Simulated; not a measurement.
**Band table of Na2Te**

```
CELL_PARAMETERS angstrom
0.00000 2.80239 2.80239
2.80239 0.00000 2.80239
2.80239 2.80239 0.00000
ATOMIC_POSITIONS crystal
Na 0.25000 0.25000 0.25000
Na 0.75000 0.75000 0.75000
Te 0.00000 0.00000 0.00000
```

The base volume is that of a database entry, so it needn't be at zero pressure; the structure needn't be the stable phase, at rest or compressed.

Computed with an electronic-structure code; functional LDA, scalar-relativistic. Settings: a Γ-centred 9×9×9 k mesh, Fermi–Dirac smearing of 0.05 eV, no spin polarisation. Methods: LAPW: all electrons, basis error target 1 meV/atom.

This run: volume at 0.45 of the series' base cell.

Spin–orbit coupling is left out, which matters for the heavy atoms.

Path points, in fractions of the reciprocal vectors: Γ (0.000, 0.000, 0.000), X (0.500, 0.000, 0.500), U (0.625, 0.250, 0.625), K (0.375, 0.375, 0.750), L (0.500, 0.500, 0.500), W (0.500, 0.250, 0.750). The distance column jumps between branches of the path. Levels in eV from the valence-band top; bands 12 to 24, counted from the lowest band of the run. The gap is 1.81 eV, the pressure 78.4 GPa.

```
# k(1/Å) point b12 b13 b14 b15 b16 b17 b18 b19 b20 b21 b22 b23 b24
0.000 Γ -23.28 -23.28 -23.28 -23.08 -23.08 -23.08 -11.74 -0.04 -0.04 -0.04 4.94 7.79 7.79
0.187 - -23.29 -23.29 -23.26 -23.11 -23.07 -23.07 -11.63 -0.45 -0.14 -0.14 5.43 7.58 7.94
0.374 - -23.31 -23.31 -23.21 -23.20 -23.06 -23.06 -11.33 -1.30 -0.38 -0.38 5.39 7.07 7.88
0.561 - -23.34 -23.34 -23.31 -23.14 -23.05 -23.05 -10.88 -2.20 -0.67 -0.67 4.08 6.46 9.69
0.747 - -23.42 -23.37 -23.37 -23.07 -23.03 -23.03 -10.38 -2.99 -0.93 -0.93 2.87 5.93 10.48
0.934 - -23.50 -23.39 -23.39 -23.02 -23.02 -23.02 -9.96 -3.55 -1.09 -1.09 2.08 5.57 11.36
1.121 X -23.53 -23.40 -23.40 -23.02 -23.02 -23.00 -9.79 -3.76 -1.15 -1.15 1.81 5.44 11.95
1.187 - -23.53 -23.40 -23.40 -23.02 -23.02 -23.00 -9.79 -3.75 -1.23 -1.15 1.87 5.50 11.74
1.253 - -23.53 -23.40 -23.40 -23.03 -23.02 -23.00 -9.79 -3.70 -1.42 -1.12 2.04 5.67 11.26
1.319 - -23.52 -23.39 -23.39 -23.04 -23.03 -23.00 -9.79 -3.62 -1.69 -1.08 2.28 5.94 10.71
1.385 - -23.52 -23.39 -23.38 -23.05 -23.04 -23.01 -9.79 -3.51 -1.99 -1.02 2.54 6.31 10.15
1.451 - -23.51 -23.38 -23.37 -23.07 -23.05 -23.01 -9.80 -3.37 -2.29 -0.95 2.82 6.76 9.61
1.517 U -23.50 -23.37 -23.35 -23.09 -23.06 -23.01 -9.82 -3.21 -2.57 -0.87 3.11 7.26 9.10
2.204 K -23.50 -23.37 -23.35 -23.09 -23.06 -23.01 -9.82 -3.21 -2.57 -0.87 3.11 7.26 9.10
2.402 - -23.47 -23.33 -23.30 -23.15 -23.10 -23.02 -9.99 -3.13 -2.58 -0.58 4.01 7.82 8.35
2.600 - -23.42 -23.27 -23.24 -23.21 -23.15 -23.03 -10.34 -3.14 -1.84 -0.27 5.01 7.00 7.92
2.798 - -23.36 -23.25 -23.21 -23.20 -23.18 -23.04 -10.82 -2.60 -1.11 -0.06 6.06 6.78 7.26
2.997 - -23.32 -23.27 -23.24 -23.15 -23.12 -23.06 -11.29 -1.66 -0.52 0.00 6.27 7.19 7.40
3.195 - -23.29 -23.28 -23.27 -23.10 -23.09 -23.07 -11.62 -0.60 -0.16 -0.02 5.48 7.79 7.87
3.393 Γ -23.28 -23.28 -23.28 -23.08 -23.08 -23.08 -11.74 -0.04 -0.04 -0.04 4.94 7.79 7.79
3.555 - -23.28 -23.28 -23.28 -23.09 -23.08 -23.08 -11.66 -0.46 -0.06 -0.06 5.32 7.85 7.87
3.717 - -23.29 -23.27 -23.27 -23.11 -23.09 -23.09 -11.43 -1.39 -0.10 -0.10 5.91 7.57 7.57
3.878 - -23.30 -23.26 -23.26 -23.15 -23.11 -23.11 -11.10 -2.41 -0.15 -0.15 6.15 7.00 7.00
4.040 - -23.31 -23.25 -23.25 -23.19 -23.14 -23.14 -10.72 -3.31 -0.20 -0.20 6.17 6.55 6.55
4.202 - -23.31 -23.23 -23.23 -23.22 -23.16 -23.16 -10.40 -3.95 -0.24 -0.24 6.18 6.28 6.28
4.364 L -23.30 -23.24 -23.22 -23.22 -23.17 -23.17 -10.28 -4.18 -0.25 -0.25 6.19 6.19 6.19
4.496 - -23.33 -23.26 -23.22 -23.21 -23.15 -23.14 -10.25 -4.12 -0.47 -0.30 5.70 6.24 6.55
4.628 - -23.38 -23.31 -23.22 -23.21 -23.11 -23.10 -10.16 -3.95 -1.02 -0.45 5.01 6.38 7.49
4.760 - -23.43 -23.36 -23.22 -23.21 -23.07 -23.06 -10.04 -3.68 -1.64 -0.72 4.50 6.62 8.71
4.892 - -23.47 -23.40 -23.22 -23.21 -23.04 -23.03 -9.91 -3.32 -2.19 -1.11 4.21 6.94 8.97
5.024 - -23.49 -23.42 -23.21 -23.21 -23.02 -23.01 -9.81 -2.93 -2.56 -1.54 4.08 7.30 8.63
5.156 W -23.50 -23.43 -23.21 -23.21 -23.02 -23.01 -9.78 -2.70 -2.70 -1.79 4.05 7.52 8.49
5.250 - -23.51 -23.43 -23.26 -23.16 -23.02 -23.01 -9.78 -3.00 -2.36 -1.76 3.83 7.71 7.81
5.343 - -23.51 -23.42 -23.31 -23.12 -23.02 -23.00 -9.78 -3.26 -2.02 -1.66 3.34 6.99 8.52
5.437 - -23.52 -23.41 -23.35 -23.08 -23.02 -23.00 -9.78 -3.48 -1.69 -1.52 2.78 6.37 9.45
5.530 - -23.52 -23.41 -23.38 -23.05 -23.02 -23.00 -9.78 -3.63 -1.41 -1.35 2.28 5.88 10.47
5.624 - -23.53 -23.40 -23.39 -23.03 -23.02 -23.00 -9.79 -3.73 -1.22 -1.21 1.93 5.55 11.44
5.717 X -23.53 -23.40 -23.40 -23.02 -23.02 -23.00 -9.79 -3.76 -1.15 -1.15 1.81 5.44 11.95
```

Run time: the run behind this (3 atoms in its input) needed 14 s (wall time) on one thread of Arm Neoverse V2, with a peak memory of 0.34 GiB. Launch command: `dft run input.yaml --threads 1 --pin off --max-ram 3072MiB --backend cpu --events-out ev --progress --plain --runs-dir out`. The host was shared, so the time is rough. The program was a development build.
